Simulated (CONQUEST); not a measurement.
# CuPd (Skaergaardite) under changes of volume

One of the cells (13.339 Å³/atom); the others are scaled copies at fixed shape and fractional positions:

```
Pd Cu
1.0
     2.98800    0.00000    0.00000
     0.00000    2.98800    0.00000
     0.00000    0.00000    2.98800
Pd Cu
1 1
Direct
  0.50000 0.50000 0.50000
  0.00000 0.00000 0.00000
```

- Program: CONQUEST 1.3
- Functional: PBE
- Potentials or basis: PseudoDojo NC PBE, DZP, grid of 32 × 32 × 32 points
- k mesh: 8 × 8 × 8
- Occupations: fermi-dirac, width 0.05 eV
- Spin: no spin polarisation

```tsv
volume (Å³/atom)	energy over the lowest point (meV/atom)	pressure (GPa)
12.538	66.29	19.1
12.805	39.23	13.6
13.072	20.11	9.5
13.339	?	?
13.605	1.50	2.1
13.872	0.00	-0.3
14.139	3.65	-3.8
```

Task: What does the run at 13.339 Å³/atom give?

Result: Energy over the lowest point 7.37 meV/atom; pressure 5.5 GPa.

Worked out: A Birch-Murnaghan fit of order 3 (a polynomial in V^(-2/3)) to the other rows has its minimum at 13.80 Å³/atom with B0 = V·E''(V) = 147 GPa and B' = 5.9. It gives 7.74 meV/atom at 13.339 Å³/atom, against the run's 7.37, and -dE/dV = 5.5 GPa, against 5.5.

Energies are extrapolated to zero smearing.

Caveats: the basis of atomic orbitals isn't converged, which shifts pressures, moduli and gaps.

Run times: 7 timed runs behind this (PBE equation of state) took 94 s to 1.8 min of wall time each (median 1.7 min), on one thread of Intel Xeon Platinum 8488C (Sapphire Rapids). Launch command: `Conquest`. The hosts were shared with other jobs.
